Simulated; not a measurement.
**TlI: the effect of functional**

TlI:

```
Tl I
1.0
     4.28033    0.00000    0.00000
     0.00000    4.28033    0.00000
     0.00000    0.00000    4.28033
Tl I
1 1
Direct
  0.00000 0.00000 0.00000
  0.50000 0.50000 0.50000
```

The cell isn't the ideal one: volume scaled by 1.06.

Alike in all runs:

- Program: an electronic-structure code
- Task: single point
- Potentials or basis: all-electron LAPW, scalar-relativistic
- Cutoff: 121 eV (chosen from the basis error)
- Basis error allowed: 0.001 eV/atom
- k mesh: 6 × 6 × 6
- Occupations: fermi-dirac, width 0.05 eV
- Spin: no spin polarisation

| functional | gap on the mesh (eV) | pressure (GPa) |
| --- | --- | --- |
| LDA | ? | ? |
| PBEsol | 1.71 | -1.8 |
| r2SCAN | 2.15 | -0.5 |

Task: What does the run with functional LDA give?

Result: gap on the mesh 1.65 eV; pressure -2.9 GPa.

Caveats: spin-orbit coupling is left out, which as a rule narrows the gap of such compounds by several tenths of an eV.

A k mesh can miss the band edges.

Wall-clock times with 2 atoms in the input: LDA single point, 3.9 s; PBEsol single point, 4.2 s; r2SCAN single point, 5.8 s. They ran on one thread of Intel Xeon Platinum 8488C (Sapphire Rapids). Each time covers all that its run computed. The hosts were shared, and the program was a development build.
